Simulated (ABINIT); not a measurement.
# BiBrO (P4/nmm) in ABINIT: equation of state

Aim: energy against volume of BiBrO in PBEsol, for its equilibrium volume and stiffness.

All numbers are computed with ABINIT 10.8.3 (patched build); they aren't measurements. Logs are shortened: lines on timing, memory, paths and dates and some standing lists are left out, and cuts for length are marked. The log counts tension as positive stress, the text compression.

## 1. The crystal as given

It takes space group P4/nmm (No. 129, tetragonal). Conventional cell: a = 3.916 Å, b = 3.916 Å, c = 8.077 Å, α = 90.00°, β = 90.00°, γ = 90.00°. Bi (site symmetry 4mm) is surrounded by 4 O at 2.32 Å. Br (site symmetry 4mm) is surrounded by 4 Bi at 3.18 Å and 4 O at 3.42 Å. O (site symmetry -4m2) is surrounded by 4 Bi at 2.32 Å.

## 2. Equation of state, PBEsol

Contents of run.abi:

```
ndtset 7
scalecart1 3*0.9795861087
scalecart2 3*0.9864848297
scalecart3 3*0.9932883884
scalecart4 3*1.0000000000
scalecart5 3*1.0066227096
scalecart6 3*1.0131594038
scalecart7 3*1.0196128224

pp_dirpath "./"
pseudos "Bi.upf, Br.upf, O.upf"

acell 7.400167504 7.400167504 15.2633179086
rprim
     1.0000000000     0.0000000000     0.0000000000
     0.0000000000     1.0000000000     0.0000000000
     0.0000000000     0.0000000000     1.0000000000
ntypat 3
znucl 83 35 8
natom 6
typat 1 1 2 2 3 3
xred
     0.5000000000     0.0000000000     0.8460000000
     0.0000000000     0.5000000000     0.1540000000
     0.5000000000     0.0000000000     0.3470000000
     0.0000000000     0.5000000000     0.6530000000
     0.5000000000     0.5000000000     0.0000000000
     0.0000000000     0.0000000000     0.0000000000

ecut 42.0

kptopt 1
ngkpt 7 7 4
nshiftk 1
shiftk 0.0 0.0 0.0

ixc -116133

nband 34
occopt 3
tsmear 0.05 eV

nstep 100
tolvrs 1.0e-10

iomode 3
prtwf 0
prtden 0
prteig 0
prtebands 0
```

Potentials or basis: PseudoDojo NC SR PBEsol v0.4.1 standard.

On the command line:

```sh
> mpirun --bind-to none -np 4 abinit run.abi > log 2>&1
```

run.abo:

```text
.Version 10.8.3 of ABINIT
 DATASET    1 : space group P4/n m m (#129); Bravais tP (primitive tetrag.)
================================================================================
 Values of the parameters that define the memory need for DATASET  1.
     intxc =       0    ionmov =       0      iscf =       7    lmnmax =       6
     lnmax =       6     mgfft =      90  mpssoang =       3    mqgrid =    4362
     natom =       6  nloc_mem =       1    nspden =       1   nspinor =       1
    nsppol =       1      nsym =      16    n1xccc =    2501    ntypat =       3
    occopt =       3   xclevel =       2
       mpw =       10237          nfft =      182250          nkpt =          30
================================================================================
================================================================================
[... 61 lines left out ...]
 DATASET    7 : space group P4/n m m (#129); Bravais tP (primitive tetrag.)
================================================================================
 Values of the parameters that define the memory need for DATASET  7.
     intxc =       0    ionmov =       0      iscf =       7    lmnmax =       6
     lnmax =       6     mgfft =      96  mpssoang =       3    mqgrid =    4541
     natom =       6  nloc_mem =       1    nspden =       1   nspinor =       1
    nsppol =       1      nsym =      16    n1xccc =    2501    ntypat =       3
    occopt =       3   xclevel =       2
       mpw =       11568          nfft =      221184          nkpt =          30
================================================================================
================================================================================

--------------------------------------------------------------------------------
------------- Echo of variables that govern the present computation ------------
--------------------------------------------------------------------------------
 -outvars: echo values of preprocessed input variables --------
            acell      7.4001675040E+00  7.4001675040E+00  1.5263317909E+01 Bohr
              amu      2.08980370E+02  7.99040000E+01  1.59994000E+01
             ecut      4.20000000E+01 Hartree
              ixc     -116133
           jdtset        1    2    3    4    5    6    7
         kptrlatt        7    0    0      0    7    0      0    0    4
          kptrlen1     5.07437090E+01
          kptrlen2     5.11010709E+01
          kptrlen3     5.14535032E+01
          kptrlen4     5.18011725E+01
          kptrlen5     5.21442367E+01
          kptrlen6     5.24828451E+01
          kptrlen7     5.28171397E+01
            natom           6
            nband          34
           ndtset           7
            ngfft1         45      45      90
            ngfft2         45      45      90
            ngfft3         45      45      90
            ngfft4         45      45      90
            ngfft5         45      45      90
            ngfft6         45      45      96
            ngfft7         48      48      96
             nkpt          30
            nstep         100
             nsym          16
           ntypat           3
           occopt           3
           prtden           0
        prtebands           0
           prteig           0
            prtwf           0
            rprim1     9.7958610870E-01  0.0000000000E+00  0.0000000000E+00
                       0.0000000000E+00  9.7958610870E-01  0.0000000000E+00
                       0.0000000000E+00  0.0000000000E+00  9.7958610870E-01
            rprim2     9.8648482970E-01  0.0000000000E+00  0.0000000000E+00
                       0.0000000000E+00  9.8648482970E-01  0.0000000000E+00
                       0.0000000000E+00  0.0000000000E+00  9.8648482970E-01
            rprim3     9.9328838840E-01  0.0000000000E+00  0.0000000000E+00
                       0.0000000000E+00  9.9328838840E-01  0.0000000000E+00
                       0.0000000000E+00  0.0000000000E+00  9.9328838840E-01
            rprim4     1.0000000000E+00  0.0000000000E+00  0.0000000000E+00
                       0.0000000000E+00  1.0000000000E+00  0.0000000000E+00
                       0.0000000000E+00  0.0000000000E+00  1.0000000000E+00
            rprim5     1.0066227096E+00  0.0000000000E+00  0.0000000000E+00
                       0.0000000000E+00  1.0066227096E+00  0.0000000000E+00
                       0.0000000000E+00  0.0000000000E+00  1.0066227096E+00
            rprim6     1.0131594038E+00  0.0000000000E+00  0.0000000000E+00
                       0.0000000000E+00  1.0131594038E+00  0.0000000000E+00
                       0.0000000000E+00  0.0000000000E+00  1.0131594038E+00
            rprim7     1.0196128224E+00  0.0000000000E+00  0.0000000000E+00
                       0.0000000000E+00  1.0196128224E+00  0.0000000000E+00
                       0.0000000000E+00  0.0000000000E+00  1.0196128224E+00
          spgroup         129
           tolvrs      1.00000000E-10
           tsmear      1.83746611E-03 Hartree
            typat      1  1  2  2  3  3
           xangst1     1.9180295995E+00  0.0000000000E+00  6.6936509774E+00
                       0.0000000000E+00  1.9180295995E+00  1.2184660172E+00
                       1.9180295995E+00  0.0000000000E+00  2.7455045971E+00
                       0.0000000000E+00  1.9180295995E+00  5.1666123975E+00
                       1.9180295995E+00  1.9180295995E+00  0.0000000000E+00
                       0.0000000000E+00  0.0000000000E+00  0.0000000000E+00
           xangst2     1.9315372952E+00  0.0000000000E+00  6.7407909176E+00
                       0.0000000000E+00  1.9315372952E+00  1.2270470465E+00
                       1.9315372952E+00  0.0000000000E+00  2.7648397735E+00
                       0.0000000000E+00  1.9315372952E+00  5.2029981905E+00
                       1.9315372952E+00  1.9315372952E+00  0.0000000000E+00
                       0.0000000000E+00  0.0000000000E+00  0.0000000000E+00
           xangst3     1.9448586632E+00  0.0000000000E+00  6.7872806003E+00
                       0.0000000000E+00  1.9448586632E+00  1.2355097074E+00
                       1.9448586632E+00  0.0000000000E+00  2.7839082368E+00
                       0.0000000000E+00  1.9448586632E+00  5.2388820709E+00
                       1.9448586632E+00  1.9448586632E+00  0.0000000000E+00
                       0.0000000000E+00  0.0000000000E+00  0.0000000000E+00
           xangst4     1.9579999987E+00  0.0000000000E+00  6.8331419954E+00
                       0.0000000000E+00  1.9579999987E+00  1.2438579992E+00
                       1.9579999987E+00  0.0000000000E+00  2.8027189981E+00
                       0.0000000000E+00  1.9579999987E+00  5.2742809964E+00
[... 44 lines left out ...]
            xcart5     3.7245883322E+00  0.0000000000E+00  1.2998284456E+01
                       0.0000000000E+00  3.7245883322E+00  2.3661179743E+00
                       3.7245883322E+00  0.0000000000E+00  5.3314476434E+00
                       0.0000000000E+00  3.7245883322E+00  1.0032954787E+01
                       3.7245883322E+00  3.7245883322E+00  0.0000000000E+00
                       0.0000000000E+00  0.0000000000E+00  0.0000000000E+00
            xcart6     3.7487746482E+00  0.0000000000E+00  1.3082691265E+01
                       0.0000000000E+00  3.7487746482E+00  2.3814828071E+00
                       3.7487746482E+00  0.0000000000E+00  5.3660684031E+00
                       0.0000000000E+00  3.7487746482E+00  1.0098105669E+01
                       3.7487746482E+00  3.7487746482E+00  0.0000000000E+00
                       0.0000000000E+00  0.0000000000E+00  0.0000000000E+00
            xcart7     3.7726528375E+00  0.0000000000E+00  1.3166022756E+01
                       0.0000000000E+00  3.7726528375E+00  2.3966518964E+00
                       3.7726528375E+00  0.0000000000E+00  5.4002481042E+00
                       0.0000000000E+00  3.7726528375E+00  1.0162426548E+01
                       3.7726528375E+00  3.7726528375E+00  0.0000000000E+00
                       0.0000000000E+00  0.0000000000E+00  0.0000000000E+00
             xred      5.0000000000E-01  0.0000000000E+00  8.4600000000E-01
                       0.0000000000E+00  5.0000000000E-01  1.5400000000E-01
                       5.0000000000E-01  0.0000000000E+00  3.4700000000E-01
                       0.0000000000E+00  5.0000000000E-01  6.5300000000E-01
                       5.0000000000E-01  5.0000000000E-01  0.0000000000E+00
                       0.0000000000E+00  0.0000000000E+00  0.0000000000E+00
            znucl       83.00000   35.00000    8.00000

================================================================================

 chkinp: Checking input parameters for consistency, jdtset=   1.

 chkinp: Checking input parameters for consistency, jdtset=   2.

 chkinp: Checking input parameters for consistency, jdtset=   3.

 chkinp: Checking input parameters for consistency, jdtset=   4.
[... 33 lines left out ...]
- pspini: atom type   2  psp file is ./Br.upf
12 -116133 2 -1 1098                          pspcod,pspxc,lmax,lloc,mmax
     nproj     2     2     2

- pspini: atom type   3  psp file is ./O.upf
12 -116133 2 -1 936                           pspcod,pspxc,lmax,lloc,mmax
     nproj     2     2     1

   6.72887108E+03                                ecore*ucvol(ha*bohr**3)
--------------------------------------------------------------------------------

================================================================================

--- !BeginCycle
iteration_state: {dtset: 1, }
solver: {iscf: 7, nstep: 100, nline: 4, wfoptalg: 0, }
tolerances: {tolvrs: 1.00E-10, }
...

     iter   Etot(hartree)      deltaE(h)  residm     vres2
 ETOT  1  -227.79818426157    -2.278E+02 1.257E-01 1.599E+03
 ETOT  2  -227.56932085591     2.289E-01 1.061E-02 7.059E+03
 ETOT  3  -228.31357342635    -7.443E-01 9.151E-03 4.617E+02
 ETOT  4  -228.34133359389    -2.776E-02 4.000E-03 5.635E+01
 ETOT  5  -228.34343475675    -2.101E-03 1.388E-03 9.361E+00
 ETOT  6  -228.34401361346    -5.789E-04 5.747E-04 2.513E-01
 ETOT  7  -228.34402404509    -1.043E-05 2.455E-04 4.529E-02
 ETOT  8  -228.34402541060    -1.366E-06 9.411E-05 1.561E-04
 ETOT  9  -228.34402541989    -9.287E-09 5.968E-05 1.086E-04
 ETOT 10  -228.34402542345    -3.561E-09 2.128E-05 2.871E-06
 ETOT 11  -228.34402542361    -1.605E-10 1.738E-05 5.261E-08
[... 1341 lines left out ...]
 Cartesian components of stress tensor (hartree/bohr^3)
  sigma(1 1)=  1.60247690E-04  sigma(3 2)=  0.00000000E+00
  sigma(2 2)=  1.60247690E-04  sigma(3 1)=  0.00000000E+00
  sigma(3 3)=  1.15603140E-04  sigma(2 1)=  0.00000000E+00

-Cartesian components of stress tensor (GPa)         [Pressure= -4.2768E+00 GPa]
- sigma(1 1)=  4.71464980E+00  sigma(3 2)=  0.00000000E+00
- sigma(2 2)=  4.71464980E+00  sigma(3 1)=  0.00000000E+00
- sigma(3 3)=  3.40116180E+00  sigma(2 1)=  0.00000000E+00

== END DATASET(S) ==============================================================
================================================================================

 -outvars: echo values of variables after computation  --------
            acell      7.4001675040E+00  7.4001675040E+00  1.5263317909E+01 Bohr
           etotal1    -2.2834402542E+02
           etotal2    -2.2834723707E+02
           etotal3    -2.2834915473E+02
           etotal4    -2.2834991410E+02
           etotal5    -2.2834963609E+02
           etotal6    -2.2834842897E+02
           etotal7    -2.2834639157E+02
            fcart1    -0.0000000000E+00 -0.0000000000E+00 -2.0535902127E-02
                      -0.0000000000E+00 -0.0000000000E+00  2.0535902127E-02
                      -0.0000000000E+00 -0.0000000000E+00  2.1748773146E-03
                      -0.0000000000E+00 -0.0000000000E+00 -2.1748773146E-03
                      -0.0000000000E+00 -0.0000000000E+00 -0.0000000000E+00
                      -0.0000000000E+00 -0.0000000000E+00 -0.0000000000E+00
            fcart2    -0.0000000000E+00 -0.0000000000E+00 -1.4881292024E-02
                      -0.0000000000E+00 -0.0000000000E+00  1.4881292024E-02
                      -0.0000000000E+00 -0.0000000000E+00  4.7046268820E-04
                      -0.0000000000E+00 -0.0000000000E+00 -4.7046268820E-04
                      -0.0000000000E+00 -0.0000000000E+00 -0.0000000000E+00
                      -0.0000000000E+00 -0.0000000000E+00 -0.0000000000E+00
            fcart3    -0.0000000000E+00 -0.0000000000E+00 -9.6538060102E-03
                      -0.0000000000E+00 -0.0000000000E+00  9.6538060102E-03
                      -0.0000000000E+00 -0.0000000000E+00 -1.0961757030E-03
[... 86 lines left out ...]
           xangst5     1.9709672641E+00  0.0000000000E+00  6.8783959105E+00
                       0.0000000000E+00  1.9709672641E+00  1.2520957095E+00
                       1.9709672641E+00  0.0000000000E+00  2.8212805921E+00
                       0.0000000000E+00  1.9709672641E+00  5.3092110278E+00
                       1.9709672641E+00  1.9709672641E+00  0.0000000000E+00
                       0.0000000000E+00  0.0000000000E+00  0.0000000000E+00
           xangst6     1.9837661113E+00  0.0000000000E+00  6.9230620701E+00
                       0.0000000000E+00  1.9837661113E+00  1.2602264288E+00
                       1.9837661113E+00  0.0000000000E+00  2.8396011091E+00
                       0.0000000000E+00  1.9837661113E+00  5.3436873898E+00
                       1.9837661113E+00  1.9837661113E+00  0.0000000000E+00
                       0.0000000000E+00  0.0000000000E+00  0.0000000000E+00
           xangst7     1.9964019049E+00  0.0000000000E+00  6.9671591958E+00
                       0.0000000000E+00  1.9964019049E+00  1.2682535652E+00
                       1.9964019049E+00  0.0000000000E+00  2.8576882280E+00
                       0.0000000000E+00  1.9964019049E+00  5.3777245329E+00
                       1.9964019049E+00  1.9964019049E+00  0.0000000000E+00
                       0.0000000000E+00  0.0000000000E+00  0.0000000000E+00
             xred      5.0000000000E-01  0.0000000000E+00  8.4600000000E-01
                       0.0000000000E+00  5.0000000000E-01  1.5400000000E-01
                       5.0000000000E-01  0.0000000000E+00  3.4700000000E-01
                       0.0000000000E+00  5.0000000000E-01  6.5300000000E-01
                       5.0000000000E-01  5.0000000000E-01  0.0000000000E+00
                       0.0000000000E+00  0.0000000000E+00  0.0000000000E+00
 Calculation completed.
```

Wall time 15 min (4 MPI ranks of Arm Neoverse V2, shared host); peak memory 0.84 GiB.

Results:

```yaml
Equilibrium_volume: 20.73 Å³/atom
Bulk_modulus_at_fixed_shape_and_positions: 89 GPa
Pressure_derivative_of_the_bulk_modulus: 4.5
```

Energy against volume, from the lowest point:
| volume (Å³/atom) | energy (meV/atom) |
| --- | --- |
| 19.405 | 26.71 |
| 19.818 | 12.14 |
| 20.231 | 3.44 |
| 20.644 | 0.00 |
| 21.056 | 1.26 |
| 21.469 | 6.74 |
| 21.882 | 15.98 |

Caveat: pressures at fixed basis lie under the slope of the energies; the cell was scaled at fixed shape and fractional positions, which overstates the stiffness of a crystal with free parameters, most of all of layers and chains.
